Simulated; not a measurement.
# Random displacements in ZrO2

Method: DFT r2SCAN, scalar-relativistic, plane waves, PAW. Settings: plane waves to 500 eV, k-mesh 6×6×6 (Γ-centred), Gaussian smearing 0.05 eV. No spin polarisation. Energies are free energies at this smearing, counted from the undisturbed cell; pressure is positive in compression.

The undisturbed cell (as given, not relaxed at this level; this form isn't the usual structure):

```xyz
6
Lattice="3.5961 0.0000 0.0000 0.0000 3.5961 0.0000 0.0000 0.0000 5.1770" Properties=species:S:1:pos:R:3 pbc="T T T"
Zr    0.0000    0.0000    0.0000
Zr    1.7980    1.7980    2.5885
O     0.0000    1.7980    1.0509
O     0.0000    1.7980    3.6394
O     1.7980    0.0000    1.5376
O     1.7980    0.0000    4.1261
```

The atoms are displaced (Å, in the unstrained cell):

| atom | ux | uy | uz |
| --- | --- | --- | --- |
| Zr1 | -0.010 | -0.017 | 0.015 |
| Zr2 | 0.046 | -0.038 | 0.012 |
| O3 | -0.006 | -0.002 | -0.028 |
| O4 | -0.017 | -0.009 | -0.002 |
| O5 | -0.017 | 0.079 | -0.018 |
| O6 | 0.005 | -0.013 | 0.021 |

Strain (Voigt, engineering shear): (-0.0320, -0.0115, -0.0458, -0.0522, 0.0231, 0.0032).

**Question.** What are the energy change, the stress and the forces?

**Answer.** ΔE = 147.3 meV/atom; stress (xx, yy, zz, yz, xz, xy; compression positive) (32.36, 27.81, 38.51, 10.77, -0.44, -0.50) GPa; gap on the mesh 4.59 eV.
```
atom Fx (eV/Å) Fy Fz
 Zr1      -0.09  -0.52   0.00
 Zr2      -0.57   2.04  -0.16
  O3       0.06   1.12   0.83
  O4       0.68  -0.34   0.56
  O5      -0.09  -2.77  -0.07
  O6       0.01   0.47  -1.15
```

Cost: 1 run of about 0.26 core-minutes, on AMD EPYC 9R45 (Zen 5) (shared hosts).